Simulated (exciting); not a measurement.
Input of an exciting sodium run:

Contents of input.xml:

```xml
<input>
  <title>SbAs</title>
  <structure speciespath="./" tshift="false">
    <crystal scale="1">
      <basevect>3.803546257341 2.195978455529 6.826320670794</basevect>
      <basevect>-3.803546257341 2.195978455529 6.826320670794</basevect>
      <basevect>0.000000000000 -4.391956911058 6.826320670794</basevect>
    </crystal>
    <species speciesfile="Sb.xml" rmt="2.3">
      <atom coord="0.500000000000 0.500000000000 0.500000000000"/>
    </species>
    <species speciesfile="As.xml" rmt="2">
      <atom coord="0.000000000000 0.000000000000 0.000000000000"/>
    </species>
  </structure>
  <groundstate do="fromscratch" ngridk="8 8 8" rgkmax="9" gmaxvr="14" lmaxapw="10" lmaxmat="10" lmaxvr="8" xctype="GGA_PBE_SOL" stype="Gaussian" swidth="0.00367493" nempty="10" ValenceRelativity="iora*" epsengy="1e-05" epspot="1e-05" maxscl="60" tforce="true" outputlevel="low"/>
</input>
```

Potentials or basis: all-electron LAPW+lo, shipped species files, valence relativity iora*.

Launch:

```sh
$ OMP_NUM_THREADS=1 exciting_smp
```

(1) What does it give for the density of states at the Fermi level?

(2) Estimate the band gap on the k mesh.

Answers

(1) 0.82 states/eV per cell.

(2) none (metal or under the smearing width).

Caveat: the log's total energy holds no entropy term; the free energy is that total less TS from the occupations.

The PBEsol single point behind this (2 atoms in its input) took 6.6 min (wall time) on one thread of Arm Neoverse V1. The host was shared with other jobs.
